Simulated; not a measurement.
**RbAu: strain energy, fitted**

RbAu, Pm-3m, a = 3.902 Å. The structure is a COD entry; whether it is the stable form wasn't checked. The program: LDA, PAW, 420 eV, Γ-centred 14×14×14 mesh on 2 atoms, Gaussian smearing 0.10 eV; no spin polarisation. Series: uniaxial strain along c, with a, b and atoms relaxed; x is the strain in per cent. y is the free energy over the unstrained cell, V0 = 29.714 Å³/atom.

```tsv
x (%)	y (meV/atom)
-4.5	2.21
-3.0	?
-1.5	0.25
0.0	0.00
1.5	0.27
3.0	1.08
4.5	2.45
```

Question: Fit y = c2 x² + c3 x³ to the other rows, turn c2 into a modulus, and predict the missing energy.

Answer: Least squares on the rows shown. y = 0.1152 x² + 0.001332 x³. In eV per unit strain² c2 is 1.152; this is Young's modulus along the axis (E = ½ Y V0 ε²): 2 × 1.152 × 160.2 / (29.714) = 12.4 GPa. Energies this small carry numerical noise of a few hundredths of a meV. At x = -3.0 the fit asked for gives 1.00 meV/atom. The run gave 0.99 meV/atom, so the fit is 0.01 meV/atom too high, within twice the rms miss on the fitted rows (0.005 meV/atom).

Spin–orbit coupling is left out, which can shift energies with elements as heavy as these.

Wall time of the runs with 2 atoms in the input, where recorded: LDA single point, 6.8 s on one thread of Arm Neoverse V1; LDA cell relaxation (6 runs), 64 to 82 s each on one thread of Intel Xeon Platinum 8259CL (Skylake/Cascade Lake). Each time covers all that its run computed. The hosts were shared with other jobs. The program was a development build.
